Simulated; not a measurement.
Crystal: Fe2B.

```
Fe B
1.0
    -2.54950    2.54950    2.12000
     2.54950   -2.54950    2.12000
     2.54950    2.54950   -2.12000
Fe B
4 2
Direct
  0.66700 0.83300 0.50000
  0.83300 0.33300 0.16600
  0.33300 0.16700 0.50000
  0.16700 0.66700 0.83400
  0.25000 0.25000 0.00000
  0.75000 0.75000 0.00000
```

Base run:

* Program: an electronic-structure code
* Functional: PBEsol
* Potentials or basis: built-in PAW
* Cutoff: 420 eV (not typed: the program's choice for these potentials)
* k mesh: 8 × 8 × 8
* Occupations: fermi-dirac, width 0.05 eV
* Spin: no spin polarisation

Its results: band gap on the k mesh none (metal or under the smearing width); pressure -27.4 GPa; largest force 0.233 eV/Å.

Problem. The run is repeated on the same cell with these changes: spin from no spin polarisation to collinear spin, ferromagnetic start. What comes out?

Solution. Band gap on the k mesh none (metal or under the smearing width); pressure -14.3 GPa; net moment 7.38 μB per cell; site moments Fe +1.89; B -0.12 μB; largest force 0.017 eV/Å.

Caveats: the PAW data sets come from PBE, with cores solved anew for the run's functional, which leaves a small shift of forces and pressure.

Cost: of two timed runs behind this (PBEsol single point; inputs of 6 atoms), the shorter needed 2 s of wall time and the longer 10 s, on 2 threads of Intel Xeon 6975P-C (Granite Rapids). The hosts were shared with other jobs. The program was a development build.
